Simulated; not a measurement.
ZrSe3 from LDA upwards

The starting cell is an entry of the Crystallography Open Database (1975):

```
Zr Se
1.0
     5.41090    0.00000    0.00000
     0.00000    3.74880    0.00000
    -1.22942    0.00000    9.36363
Zr Se
2 6
Cartesian
  0.7356 0.9372 6.1425
  3.4459 2.8116 3.2211
  3.4420 0.9372 5.1875
  0.7395 2.8116 4.1762
  2.2535 0.9372 1.6293
  1.9280 2.8116 7.7344
  4.5971 0.9372 1.5825
  -0.4156 2.8116 7.7812
```

Atoms and cell were relaxed at zero pressure with plane-wave PAW DFT (one set of PAW datasets, made under PBE, for all functionals; 420 eV, r2SCAN 500 eV; 4×6×4 Γ-centred mesh, fermi-dirac occupations of width 0.020 eV; no spin polarisation, no spin-orbit coupling, no dispersion correction), keeping the symmetry (P2_1/m, No. 11).

Q: Which functional gives the smallest cell, and how wide is the spread?

A: The relaxed conventional cells:

```json
{"functional": "LDA", "a (Å)": "5.294", "b (Å)": "3.644", "c (Å)": "9.198", "β (°)": "96.09", "volume (Å³/atom)": "22.06", "formation energy (eV/atom)": "-1.098"}
{"functional": "PBEsol", "a (Å)": "5.380", "b (Å)": "3.724", "c (Å)": "9.473", "β (°)": "97.44", "volume (Å³/atom)": "23.53", "formation energy (eV/atom)": "-1.086"}
{"functional": "PBE", "a (Å)": "5.505", "b (Å)": "3.783", "c (Å)": "10.237", "β (°)": "96.80", "volume (Å³/atom)": "26.46", "formation energy (eV/atom)": "-1.068"}
{"functional": "r2SCAN", "a (Å)": "5.499", "b (Å)": "3.781", "c (Å)": "9.730", "β (°)": "97.63", "volume (Å³/atom)": "25.06", "formation energy (eV/atom)": "-1.235"}
{"functional": "the entry", "a (Å)": "5.411", "b (Å)": "3.749", "c (Å)": "9.444", "β (°)": "97.48", "volume (Å³/atom)": "23.74", "formation energy (eV/atom)": "–"}
```

LDA gives the smallest volume and PBE the largest, 19.9 % more, the usual order, since LDA overbinds and PBE's gradient terms loosen the lattice. Against the entry's volume: LDA -7.1 %, PBEsol -0.9 %, PBE +11.4 %, r2SCAN +5.6 %; PBEsol comes nearest. The axis c stretches most from LDA to PBE (11.3 %), the mark of a weakly bound direction, where the missing dispersion matters. The formation energies span 0.17 eV an atom, lowest under r2SCAN.

Caveats: each relaxation keeps the start's symmetry, so a distorted cell may lie lower; computed cells are at 0 K with fixed nuclei, while the entry holds thermal expansion, often some tenths of a per cent in volume and more in soft crystals; without dispersion the spacing of weakly bound layers is ill defined; formation energies are at zero smearing against the elements' usual phases under the same functional, gases as free molecules, uncorrected.

Cost: 5 timed runs behind this (inputs of 8 atoms) took 2.3 to 4.6 min of wall time each (median 2.9 min), on 2 threads of Intel Xeon Platinum 8259CL (Skylake/Cascade Lake). Launch command: `dft run input.yaml --threads 2 --pin off --max-ram 5632MiB --backend cpu --events-out ev --progress --plain --runs-dir out`. The hosts were shared, and the program was a development build.
